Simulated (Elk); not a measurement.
MgTe in Elk: the effect of functional

Crystal: MgTe.

```
Te Mg
1.0
     0.00000    3.23200    3.23200
     3.23200    0.00000    3.23200
     3.23200    3.23200    0.00000
Te Mg
1 1
Cartesian
  1.6160 1.6160 1.6160
  0.0000 0.0000 0.0000
```

The cell comes from a database or a generator and needn't be the stable form of this composition.

Alike in all runs:

- Program: Elk 11.2.3 (patched build)
- Task: band structure
- Potentials or basis: APW+lo
- rgkmax: 8
- k mesh: 7 × 7 × 7
- Occupations: fermi-dirac, width 0.05 eV
- Spin: no spin polarisation

```csv
functional,gap on the mesh (eV)
PBE,2.42
LDA,?
PBEsol,2.30
TB-mBJ,3.52
```

Q: What does the run with functional LDA give?

A: gap on the mesh 2.18 eV.

Caveats: spin-orbit coupling is left out, which moves the levels of the heavy elements; some core charge leaks from the spheres; this is a model potential without an energy functional, so only levels have meaning (some runs).

Wall times with 2 atoms in the input: PBEsol band structure, 20 s; LDA band structure, 21 s; PBE band structure, 22 s; TB-mBJ band structure, 76 s. They ran on 2 threads of Arm Neoverse V2. Launch command: `OMP_NUM_THREADS=2 elk`. This isn't a like-for-like benchmark. The hosts were shared, so the times are rough.
